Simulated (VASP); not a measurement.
**Ti2CCl2 in VASP: the effect of functional**

Slab: Ti2CCl2, a slab with vacuum.

```
Cl Ti C
1.0
     3.23380    0.00000    0.00000
    -1.61690    2.80055    0.00000
     0.00000    0.00000   29.80658
Cl Ti C
4 4 2
Direct
  0.33333 0.66667 0.25162
  0.66667 0.33333 0.43781
  0.33333 0.66667 0.56219
  0.66667 0.33333 0.74838
  0.66667 0.33333 0.30822
  0.33333 0.66667 0.38121
  0.66667 0.33333 0.61879
  0.33333 0.66667 0.69178
  0.00000 0.00000 0.34472
  0.00000 0.00000 0.65528
```

Alike in all runs:

```yaml
Program: VASP 6.6.1
Task: work function
Cutoff: 520 eV
k_mesh: 7 × 7 × 1
Occupations: fermi-dirac, width 0.05 eV
Spin: no spin polarisation
```

```tsv
functional	potentials or basis	largest force (eV/Å)	work function (eV)
LDA	VASP PAW LDA potentials, release 64 (Cl, Ti_sv, C)	0.69	4.83
PBE	VASP PAW PBE potentials, release 64 (Cl, Ti_sv, C)	?	?
PBEsol	VASP PAW PBE potentials, release 64 (Cl, Ti_sv, C)	0.43	4.57
RPBE	VASP PAW PBE potentials, release 64 (Cl, Ti_sv, C)	0.23	4.43
revPBE	VASP PAW PBE potentials, release 64 (Cl, Ti_sv, C)	0.23	4.43
BLYP	VASP PAW PBE potentials, release 64 (Cl, Ti_sv, C)	0.35	4.38
PW91	VASP PAW PBE potentials, release 64 (Cl, Ti_sv, C)	0.25	4.61
```

Task: What does the run with functional PBE give?

Result: Largest force 0.22 eV/Å; work function 4.54 eV.

Caveats: the PAW data sets were made with another functional, which shifts forces and pressure a little (some runs).

Run times: 7 timed runs behind this needed 4.3 to 8.2 min of wall time each (median 5.7 min), on one MPI rank of Intel Xeon Platinum 8175M (Skylake/Cascade Lake). Launch command: `mpirun -np 1 vasp_std > vasp.out`. The hosts were shared, so the times are rough.
